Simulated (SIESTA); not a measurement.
Runs of SIESTA 5.4.2 on NbC (Niobocarbide). It takes space group Fm-3m (No. 225, cubic). Conventional cell: a = 4.469 Å, b = 4.469 Å, c = 4.469 Å, α = 90.00°, β = 90.00°, γ = 90.00°. Around Nb (site symmetry m-3m) lie 6 C at 2.23 Å. C (site symmetry m-3m) is surrounded by 6 Nb at 2.23 Å. 

```csv
task,level,potentials or basis,spin,cell,k mesh,displacement,grid cutoff,energy shift,gap on the mesh (eV),pressure (GPa),V0 of scaled cells (Å³/atom),B0 (GPa)
single point,PBE,"PseudoDojo 0.4 standard (PBE files), DZP (energy shift 0.002 Ry; radii capped at 9.5 bohr)",off,"atoms moved at random, drawn with an rms of 0.05 Å",10 × 10 × 10,-,800 Ry,0.002 Ry,none,6.6,-,-
equation of state,WC,"PseudoDojo 0.4 standard (PBEsol files, fully relativistic), SZ (energy shift 0.002 Ry)","non-collinear, ferromagnetic start, SOC",as given,8 × 8 × 8,-,800 Ry,0.002 Ry,-,-,11.30,(b)
single point,PBE,"PseudoDojo 0.4 standard (PBE files), DZP (energy shift 0.002 Ry; radii capped at 9.5 bohr)",off,as given,10 × 10 × 10,-,800 Ry,0.002 Ry,none,5.9,-,-
equation of state,PBE,"PseudoDojo 0.4 standard (PBE files), DZP (energy shift 0.002 Ry; radii capped at 9.5 bohr)",off,as given,10 × 10 × 10,-,800 Ry,0.002 Ry,-,-,(a),300
```

Alike in all rows: smearing fermi-dirac 0.05 eV.

Question: Estimate the missing entries.

Answer: (a) 11.37; (b) 333.

Caveats: the basis of atomic orbitals isn't converged, which shifts pressures, moduli and gaps; semicore shells carry a single zeta, which can move pressures by several GPa and volumes by a few percent (some runs); the basis has no polarisation orbitals (some runs); the potentials were made for another functional, which shifts forces and pressure (some runs).

A k mesh can miss the band edges, and rows without SOC leave out spin-orbit coupling on Nb.

A gap of «none» marks a metal or a gap under the smearing width.

Wall times with 2 atoms in the input: PBE single point (2 runs), 2 min each; WC equation of state with spin-orbit coupling, 8.2 min; PBE equation of state, 14 min. They ran on one thread of Arm Neoverse V1. The times give a sense of scale, and aren't a controlled comparison. The hosts were shared, so the times are rough.
